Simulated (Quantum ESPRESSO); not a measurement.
# AgBr (Fm-3m) in Quantum ESPRESSO: further runs, part 2 of 3

Quantum ESPRESSO 7.5. The steps go on from the part before.

**3. Phonon dispersion, LDA**

pw.in

```
&CONTROL
  calculation = 'scf'
  prefix = 'pwscf'
  outdir = './tmp'
  pseudo_dir = './pseudo'
  tprnfor = .true.
  tstress = .true.
  disk_io = 'low'
/
&SYSTEM
  ibrav = 0
  nat = 2
  ntyp = 2
  ecutwfc = 36
  ecutrho = 216
  nbnd = 15
  occupations = 'smearing'
  smearing = 'fd'
  degauss = 0.00367493
/
&ELECTRONS
  conv_thr = 4d-10
  electron_maxstep = 120
  mixing_beta = 0.5
/
ATOMIC_SPECIES
Ag   107.8682 Ag.LDA_PW-JTH.UPF
Br    79.9040 Br.LDA_PW-JTH.UPF
CELL_PARAMETERS angstrom
   0.0000000000    2.8701500000    2.8701500000
   2.8701500000    0.0000000000    2.8701500000
   2.8701500000    2.8701500000    0.0000000000
ATOMIC_POSITIONS crystal
Ag     0.0000000000    0.0000000000    0.0000000000
Br     0.5000000000    0.5000000000    0.5000000000
K_POINTS automatic
6 6 6 1 1 1
```

relax.in

```
&CONTROL
  calculation = 'vc-relax'
  prefix = 'pwscf'
  outdir = './tmp'
  pseudo_dir = './pseudo'
  tprnfor = .true.
  tstress = .true.
  disk_io = 'low'
  nstep = 40
  forc_conv_thr = 0.0001
  etot_conv_thr = 1d-06
/
&SYSTEM
  ibrav = 0
  nat = 2
  ntyp = 2
  ecutwfc = 36
  ecutrho = 216
  nbnd = 15
  occupations = 'smearing'
  smearing = 'fd'
  degauss = 0.00367493
/
&ELECTRONS
  conv_thr = 4d-10
  electron_maxstep = 120
  mixing_beta = 0.5
/
&IONS
  ion_dynamics = 'bfgs'
/
&CELL
  cell_dynamics = 'bfgs'
  press = 0
  press_conv_thr = 0.2
/
ATOMIC_SPECIES
Ag   107.8682 Ag.LDA_PW-JTH.UPF
Br    79.9040 Br.LDA_PW-JTH.UPF
CELL_PARAMETERS angstrom
   0.0000000000    2.8701500000    2.8701500000
   2.8701500000    0.0000000000    2.8701500000
   2.8701500000    2.8701500000    0.0000000000
ATOMIC_POSITIONS crystal
Ag     0.0000000000    0.0000000000    0.0000000000
Br     0.5000000000    0.5000000000    0.5000000000
K_POINTS automatic
6 6 6 1 1 1
```

scf2.in

```
&CONTROL
  calculation = 'scf'
  prefix = 'pwscf'
  outdir = './tmp'
  pseudo_dir = './pseudo'
  tprnfor = .true.
  tstress = .true.
  disk_io = 'low'
/
&SYSTEM
  ibrav = 0
  nat = 2
  ntyp = 2
  ecutwfc = 36
  ecutrho = 216
  nbnd = 15
  occupations = 'fixed'
/
&ELECTRONS
  conv_thr = 1d-13
  electron_maxstep = 120
  mixing_beta = 0.5
  startingpot = 'file'
  startingwfc = 'file'
/
ATOMIC_SPECIES
Ag   107.8682 Ag.LDA_PW-JTH.UPF
Br    79.9040 Br.LDA_PW-JTH.UPF
CELL_PARAMETERS angstrom
   0.0000000000    2.7927029999    2.7927029999
   2.7927029999    0.0000000000    2.7927029999
   2.7927029999    2.7927029999    0.0000000000
ATOMIC_POSITIONS crystal
Ag     0.0000000000    0.0000000000    0.0000000000
Br     0.5000000000    0.5000000000    0.5000000000
K_POINTS automatic
6 6 6 1 1 1
```

ph.in

```
phonon_bands of AgBr
&INPUTPH
  prefix = 'pwscf'
  outdir = './tmp'
  tr2_ph = 1d-16
  fildyn = 'dyn'
  niter_ph = 60
  alpha_mix(1) = 0.7
  epsil = .true.
  ldisp = .true.
  nq1 = 2
  nq2 = 2
  nq3 = 2
/
```

q2r.in

```
&INPUT
  fildyn = 'dyn'
  zasr = 'crystal'
  flfrc = 'fc'
/
```

matdyn.in

```
&INPUT
  asr = 'crystal'
  flfrc = 'fc'
  flfrq = 'freq'
  q_in_cryst_coord = .true.
  flvec = ' '
/
80
 0.0000000000  0.0000000000  0.0000000000
 0.0454545455  0.0000000000  0.0454545455
 0.0909090909  0.0000000000  0.0909090909
 0.1363636364  0.0000000000  0.1363636364
 0.1818181818  0.0000000000  0.1818181818
 0.2272727273  0.0000000000  0.2272727273
 0.2727272727  0.0000000000  0.2727272727
 0.3181818182  0.0000000000  0.3181818182
 0.3636363636  0.0000000000  0.3636363636
 0.4090909091  0.0000000000  0.4090909091
 0.4545454545  0.0000000000  0.4545454545
 0.5000000000  0.0000000000  0.5000000000
 0.5000000000  0.0500000000  0.5500000000
 0.5000000000  0.1000000000  0.6000000000
 0.5000000000  0.1500000000  0.6500000000
 0.5000000000  0.2000000000  0.7000000000
 0.5000000000  0.2500000000  0.7500000000
 0.4687500000  0.2812500000  0.7500000000
 0.4375000000  0.3125000000  0.7500000000
 0.4062500000  0.3437500000  0.7500000000
 0.3750000000  0.3750000000  0.7500000000
 0.3461538462  0.3461538462  0.6923076923
 0.3173076923  0.3173076923  0.6346153846
 0.2884615385  0.2884615385  0.5769230769
 0.2596153846  0.2596153846  0.5192307692
 0.2307692308  0.2307692308  0.4615384615
 0.2019230769  0.2019230769  0.4038461538
 0.1730769231  0.1730769231  0.3461538462
 0.1442307692  0.1442307692  0.2884615385
 0.1153846154  0.1153846154  0.2307692308
 0.0865384615  0.0865384615  0.1730769231
 0.0576923077  0.0576923077  0.1153846154
 0.0288461538  0.0288461538  0.0576923077
 0.0000000000  0.0000000000  0.0000000000
 0.0454545455  0.0454545455  0.0454545455
 0.0909090909  0.0909090909  0.0909090909
 0.1363636364  0.1363636364  0.1363636364
 0.1818181818  0.1818181818  0.1818181818
 0.2272727273  0.2272727273  0.2272727273
 0.2727272727  0.2727272727  0.2727272727
 0.3181818182  0.3181818182  0.3181818182
 0.3636363636  0.3636363636  0.3636363636
 0.4090909091  0.4090909091  0.4090909091
 0.4545454545  0.4545454545  0.4545454545
 0.5000000000  0.5000000000  0.5000000000
 0.5178571429  0.4642857143  0.5178571429
 0.5357142857  0.4285714286  0.5357142857
 0.5535714286  0.3928571429  0.5535714286
 0.5714285714  0.3571428571  0.5714285714
 0.5892857143  0.3214285714  0.5892857143
 0.6071428571  0.2857142857  0.6071428571
 0.6250000000  0.2500000000  0.6250000000
 0.5937500000  0.2500000000  0.6562500000
 0.5625000000  0.2500000000  0.6875000000
 0.5312500000  0.2500000000  0.7187500000
 0.5000000000  0.2500000000  0.7500000000
 0.5000000000  0.2750000000  0.7250000000
 0.5000000000  0.3000000000  0.7000000000
 0.5000000000  0.3250000000  0.6750000000
 0.5000000000  0.3500000000  0.6500000000
 0.5000000000  0.3750000000  0.6250000000
 0.5000000000  0.4000000000  0.6000000000
 0.5000000000  0.4250000000  0.5750000000
 0.5000000000  0.4500000000  0.5500000000
 0.5000000000  0.4750000000  0.5250000000
 0.5000000000  0.5000000000  0.5000000000
 0.4861111111  0.4861111111  0.5277777778
 0.4722222222  0.4722222222  0.5555555556
 0.4583333333  0.4583333333  0.5833333333
 0.4444444444  0.4444444444  0.6111111111
 0.4305555556  0.4305555556  0.6388888889
 0.4166666667  0.4166666667  0.6666666667
 0.4027777778  0.4027777778  0.6944444444
 0.3888888889  0.3888888889  0.7222222222
 0.3750000000  0.3750000000  0.7500000000
 0.6250000000  0.2500000000  0.6250000000
 0.5937500000  0.1875000000  0.5937500000
 0.5625000000  0.1250000000  0.5625000000
 0.5312500000  0.0625000000  0.5312500000
 0.5000000000  0.0000000000  0.5000000000
```

matdyn_dos.in

```
&INPUT
  asr = 'crystal'
  flfrc = 'fc'
  dos = .true.
  fldos = 'phdos'
  nk1 = 9
  nk2 = 9
  nk3 = 9
  deltaE = 1
  flvec = ' '
  flfrq = ' '
/
```

Potentials or basis: JTH 2.0 LDA.

Launch:

```
OMP_NUM_THREADS=1 pw.x -in pw.in > pw.out
OMP_NUM_THREADS=1 pw.x -in relax.in > relax.out
OMP_NUM_THREADS=1 pw.x -in scf2.in > scf2.out
OMP_NUM_THREADS=1 ph.x -in ph.in > ph.out
OMP_NUM_THREADS=1 q2r.x -in q2r.in > q2r.out
OMP_NUM_THREADS=1 matdyn.x -in matdyn.in > matdyn.out
OMP_NUM_THREADS=1 matdyn.x -in matdyn_dos.in > matdyn_dos.out
```

pw.out:

```text
This program is part of the open-source Quantum ESPRESSO suite
     for quantum simulation of materials; please cite
         "P. Giannozzi et al., J. Phys.:Condens. Matter 21 395502 (2009);
         "P. Giannozzi et al., J. Phys.:Condens. Matter 29 465901 (2017);
         "P. Giannozzi et al., J. Chem. Phys. 152 154105 (2020);
     in publications or presentations arising from this work. More details at

     file Ag.LDA_PW-JTH.UPF: wavefunction(s)  0S 5P 0P 4D 0D renormalized
     file Br.LDA_PW-JTH.UPF: wavefunction(s)  4S 0S 4P 0P renormalized
     Message from routine setup:
     using ibrav=0 with symmetry is DISCOURAGED, use correct ibrav instead

     G-vector sticks info
     --------------------
     sticks:   dense  smooth     PW     G-vecs:    dense   smooth      PW
     Sum         871     583    187                16961     9377    1687

     Using Slab Decomposition

     bravais-lattice index     =            0
     lattice parameter (alat)  =       7.6704  a.u.
     unit-cell volume          =     319.1100 (a.u.)^3
     number of atoms/cell      =            2
     number of atomic types    =            2
     number of electrons       =        18.00
     number of Kohn-Sham states=           15
     kinetic-energy cutoff     =      36.0000  Ry
     charge density cutoff     =     216.0000  Ry
     scf convergence threshold =      4.0E-10
     mixing beta               =       0.5000
     number of iterations used =            8  plain     mixing
     Exchange-correlation= SLA PW NOGX NOGC
                           (   1   4   0   0   0   0   0)

     celldm(1)=   7.670408  celldm(2)=   0.000000  celldm(3)=   0.000000
     celldm(4)=   0.000000  celldm(5)=   0.000000  celldm(6)=   0.000000

     crystal axes: (cart. coord. in units of alat)
               a(1) = (   0.000000   0.707107   0.707107 )
               a(2) = (   0.707107   0.000000   0.707107 )
               a(3) = (   0.707107   0.707107   0.000000 )

     reciprocal axes: (cart. coord. in units 2 pi/alat)
               b(1) = ( -0.707107  0.707107  0.707107 )
               b(2) = (  0.707107 -0.707107  0.707107 )
               b(3) = (  0.707107  0.707107 -0.707107 )

     PseudoPot. # 1 for Ag read from file:
     Ag.LDA_PW-JTH.UPF
     Pseudo is Projector augmented-wave + core cor, Zval = 11.0
     Generated using ATOMPAW code
     Shape of augmentation charge: BESSEL
     Using radial grid of 1085 points,  6 beta functions with:
                l(1) =   0
                l(2) =   0
                l(3) =   1
                l(4) =   1
                l(5) =   2
                l(6) =   2
     Q(r) pseudized with 0 coefficients

     PseudoPot. # 2 for Br read from file:
[... 25 lines left out ...]
        k(    1) = (   0.0589256   0.0589256   0.0589256), wk =   0.0185185
        k(    2) = (   0.1767767   0.1767767  -0.0589256), wk =   0.0555556
        k(    3) = (   0.2946278   0.2946278  -0.1767767), wk =   0.0555556
        k(    4) = (  -0.2946278  -0.2946278   0.4124790), wk =   0.0555556
        k(    5) = (  -0.1767767  -0.1767767   0.2946278), wk =   0.0555556
        k(    6) = (  -0.0589256  -0.0589256   0.1767767), wk =   0.0555556
[... 20 lines left out ...]
        k(   27) = (   0.2946278   0.2946278   0.2946278), wk =   0.0185185
        k(   28) = (  -0.2946278  -0.2946278   0.8838835), wk =   0.0555556

     Dense  grid:    16961 G-vectors     FFT dimensions: (  36,  36,  36)

     Smooth grid:     9377 G-vectors     FFT dimensions: (  30,  30,  30)

     Check: negative core charge=   -0.000003

     Initial potential from superposition of free atoms

     starting charge      17.9997, renormalised to      18.0000
     Starting wfcs are   26 randomized atomic wfcs

     Self-consistent Calculation

     iteration #  1     ecut=    36.00 Ry     beta= 0.50
     Davidson diagonalization with overlap
     ethr =  1.00E-02,  avg # of iterations =  5.4

     Threshold (ethr) on eigenvalues was too large:
     Diagonalizing with lowered threshold

     Davidson diagonalization with overlap
     ethr =  1.17E-04,  avg # of iterations =  3.4

     negative rho (up, down):  9.097E-06 0.000E+00
[... 58 lines left out ...]
     iteration #  8     ecut=    36.00 Ry     beta= 0.50
     Davidson diagonalization with overlap
     ethr =  2.34E-12,  avg # of iterations =  2.0

     negative rho (up, down):  6.305E-06 0.000E+00

     End of self-consistent calculation

          k = 0.0589 0.0589 0.0589 (  1191 PWs)   bands (ev):

    -8.6774   3.3692   3.3692   3.4492   3.6000   3.6000   4.2445   4.7493
     4.7493   7.2697  15.4673  16.1739  16.1739  17.4440  17.4447
[... 73 lines left out ...]
    -8.2220   2.0658   3.0759   3.2211   3.5742   3.9655   4.0509   4.2026
     4.2593   8.0401  13.3990  15.0287  16.8617  17.0800  21.2282

          k =-0.5303 0.1768-0.0589 (  1171 PWs)   bands (ev):

    -8.2504   1.8210   2.5864   2.8291   3.7035   3.9263   4.1825   4.5475
     5.1464   9.2048  13.1578  13.8293  15.5159  17.1979  20.7143

          k =-0.4125 0.0589 0.0589 (  1161 PWs)   bands (ev):
[... 51 lines left out ...]
    -8.2330   1.3451   2.2765   2.2943   3.8673   3.8925   4.2088   5.4638
     6.1858  10.7843  11.3909  13.6386  14.1183  18.7373  19.0782

     the Fermi energy is     6.8589 ev

!    total energy              =    -543.24225542 Ry
     total all-electron energy =      -543.242255 Ry
     estimated scf accuracy    <          1.0E-11 Ry
     smearing contrib. (-TS)   =      -0.00000039 Ry
     internal energy E=F+TS    =    -543.24225503 Ry

     The total energy is F=E-TS. E is the sum of the following terms:
     one-electron contribution =     -12.70538603 Ry
     hartree contribution      =      21.29156255 Ry
     xc contribution           =     -44.80970456 Ry
     ewald contribution        =     -87.32308207 Ry
     one-center paw contrib.   =    -419.69564492 Ry

     convergence has been achieved in   8 iterations

     negative rho (up, down):  6.305E-06 0.000E+00

     Forces acting on atoms (cartesian axes, Ry/au):

     atom    1 type  1   force =    -0.00000000   -0.00000000    0.00000000
     atom    2 type  2   force =     0.00000000    0.00000000   -0.00000000

     Total force =     0.000000     Total SCF correction =     0.000000

     Computing stress (Cartesian axis) and pressure

     negative rho (up, down):  6.305E-06 0.000E+00
          total   stress  (Ry/bohr**3)                   (kbar)     P=      -41.98
  -0.00028535  -0.00000000  -0.00000000          -41.98       -0.00       -0.00
  -0.00000000  -0.00028535   0.00000000           -0.00      -41.98        0.00
  -0.00000000   0.00000000  -0.00028535           -0.00        0.00      -41.98

=------------------------------------------------------------------------------=
   JOB DONE.
=------------------------------------------------------------------------------=
```

Hardware: 1 thread of Arm Neoverse V2, shared host.

Results:

| Quantity | Value |
| --- | --- |
| Free energy | -7391.2405 eV |
| Relaxed volume | 21.78 Å³/atom |
| Relaxed cell | a = 3.949 Å, b = 3.949 Å, c = 3.949 Å, α = 60.00°, β = 60.00°, γ = 60.00° |
| Space group after relaxing (to 0.05 Å) | Fm-3m (No. 225) |
| Pressure after relaxing | 0.0 GPa |
| Electronic dielectric tensor (diagonal) | 6.88 |
| Born charges (mean of the diagonal) | Ag +1.51; Br -1.51 e |
| Highest phonon frequency, LO-TO splitting left out | 147 cm⁻¹ |
| Zero-point energy | 0.015 eV/atom |

The path:
| step | energy change (eV) | largest force (eV/Å) | pressure (GPa) | volume (Å³) |
| --- | --- | --- | --- | --- |
| 1 | 0.0000 | 0.0000 | -4.20 | 47.29 |
| 2 | -0.0235 | 0.0000 | -3.28 | 46.28 |
| 3 | -0.0466 | 0.0000 | -1.65 | 44.80 |
| 4 | -0.0530 | 0.0000 | 0.25 | 43.39 |
| 5 | -0.0532 | 0.0000 | -0.02 | 43.57 |
| 6 | -0.0532 | 0.0000 | 0.00 | 43.56 |

Final structure:
```
Ag Br
1.0
     0.00000    2.79270    2.79270
     2.79270    0.00000    2.79270
     2.79270    2.79270    0.00000
Ag Br
1 1
Direct
  0.00000 0.00000 0.00000
  0.50000 0.50000 0.50000
```

Levels at points of the mesh, in eV from the valence-band top:
| k point | band 7 | band 8 | band 9 | band 10 | band 11 | band 12 |
| --- | --- | --- | --- | --- | --- | --- |
| (0.08, 0.08, 0.08) | -2.39 | -1.84 | -1.84 | 0.98 | 9.09 | 9.86 |

Phonon frequencies in cm⁻¹ (negative: imaginary):
```tsv
q point	frequencies
(0.000, 0.000, 0.000)	0 0 0 97 97 133
(0.318, 0.000, 0.318)	26 26 79 113 113 125
(0.500, 0.150, 0.650)	35 47 59 111 126 140
(0.346, 0.346, 0.692)	37 43 77 100 126 133
(0.144, 0.144, 0.288)	16 38 71 79 105 131
(0.091, 0.091, 0.091)	12 12 29 96 96 134
(0.409, 0.409, 0.409)	42 42 75 75 100 142
(0.589, 0.321, 0.589)	38 46 78 96 119 136
(0.500, 0.275, 0.725)	41 42 77 99 131 133
(0.500, 0.450, 0.550)	43 46 76 77 104 142
(0.431, 0.431, 0.639)	40 47 81 89 111 138
(0.562, 0.125, 0.562)	32 44 49 118 124 145
```

Electronic dielectric tensor:
```
6.88 0.00 0.00
0.00 6.88 0.00
0.00 0.00 6.88
```

Born effective charge tensors (e):
atom 1, Ag
```
1.51 0.00 0.00
0.00 1.51 0.00
0.00 0.00 1.51
```
atom 2, Br
```
-1.51  0.00  0.00
 0.00 -1.51  0.00
 0.00  0.00 -1.51
```

Phonon frequencies at the corners of the path (cm⁻¹, interpolated; i marks imaginary ones):
| point | frequencies |
| --- | --- |
| Γ | 0 0 0 97 97 133 |
| X | 31 31 50 122 122 147 |
| W | 41 41 76 100 132 132 |
| K | 35 46 67 107 126 138 |
| L | 44 44 73 73 105 142 |
| U | 35 46 67 107 126 138 |

Phonon states per cell in windows of 10 cm⁻¹ (negative: imaginary):
```tsv
from (cm⁻¹)	total	Ag	Br
0	0.00	0.00	0.00
10	0.08	0.04	0.04
20	0.26	0.14	0.12
30	0.75	0.42	0.33
40	0.67	0.34	0.34
50	0.32	0.16	0.16
60	0.26	0.20	0.05
70	0.63	0.52	0.12
80	0.22	0.15	0.06
90	0.55	0.32	0.23
100	0.56	0.28	0.28
110	0.41	0.17	0.24
120	0.40	0.11	0.29
130	0.80	0.13	0.67
140	0.09	0.01	0.08
```

Harmonic thermodynamics per atom at this volume (zero-point energy 15.2 meV, Debye temperature from the second moment 167 K):
| T (K) | free energy (meV) | entropy (k_B) | heat capacity Cv (k_B) |
| --- | --- | --- | --- |
| 50 | 12.8 | 1.48 | 1.92 |
| 100 | 2.7 | 3.09 | 2.63 |
| 200 | -33.1 | 5.02 | 2.90 |
| 298.15 | -80.9 | 6.19 | 2.95 |
| 500 | -203.1 | 7.73 | 2.98 |
| 800 | -422.5 | 9.13 | 2.99 |

Caveat: the cutoff is low for these files, which shifts pressure and relaxed volume; the q mesh is small, so phonon branches between its points and thermal values are rough.

(Continued in part 3 of 3.)
